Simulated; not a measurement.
## CsBr under changes of volume

One of the cells (40.468 Å³/atom); the others are scaled copies at fixed shape and fractional positions:

```
Cs Br
1.0
     4.32562    0.00000    0.00000
     0.00000    4.32562    0.00000
     0.00000    0.00000    4.32562
Cs Br
1 1
Direct
  0.00000 0.00000 0.00000
  0.50000 0.50000 0.50000
```

The cell comes from a database or a generator and needn't be the stable form of this composition.

| Item | Value |
| --- | --- |
| Program | unnamed code |
| Functional | PBEsol |
| Potentials or basis | all-electron LAPW, scalar-relativistic |
| Cutoff | 108 eV (chosen from the basis error) |
| Basis error allowed | 0.0005 eV/atom |
| k mesh | 6 × 6 × 6 |
| Occupations | fermi-dirac, width 0.05 eV |
| Spin | no spin polarisation |

```tsv
volume (Å³/atom)	energy over the lowest point (meV/atom)	pressure (GPa)	gap on the mesh (eV)
38.040	0.00	0.1	4.46
38.850	0.55	-0.3	4.38
39.659	2.61	-0.5	4.31
40.468	?	?	?
41.278	10.54	-1.0	4.16
42.087	16.09	-1.2	4.09
42.896	22.52	-1.4	4.03
```

Task: What does the run at 40.468 Å³/atom give?

Result: Energy over the lowest point 6.00 meV/atom; pressure -0.8 GPa; gap on the mesh 4.23 eV.

Worked out: A Birch-Murnaghan fit of order 3 (a polynomial in V^(-2/3)) to the other rows has its minimum at 38.17 Å³/atom with B0 = V·E''(V) = 15.8 GPa and B' = 5.3. It gives 5.99 meV/atom at 40.468 Å³/atom, against the run's 6.00, and -dE/dV = -0.8 GPa, against -0.8. A straight line through the other rows of the gap, of slope -3.6 eV per unit of ln V, gives 4.23 eV, against the run's 4.23.

Energies are extrapolated to zero smearing.

Caveats: spin-orbit coupling is left out, which moves the levels of the heavy elements.

The runs don't all hold the same shells in valence.

Run times: 7 timed runs behind this (PBEsol single point; inputs of 2 atoms) took 8.3 to 8.6 s of wall time each (median 8.4 s), on one thread of Arm Neoverse N1. Launch command: `dft run input.yaml --threads 1 --pin off --max-ram 3072MiB --backend cpu --events-out ev --progress --plain --runs-dir out`. The hosts were shared, and the program was a development build.
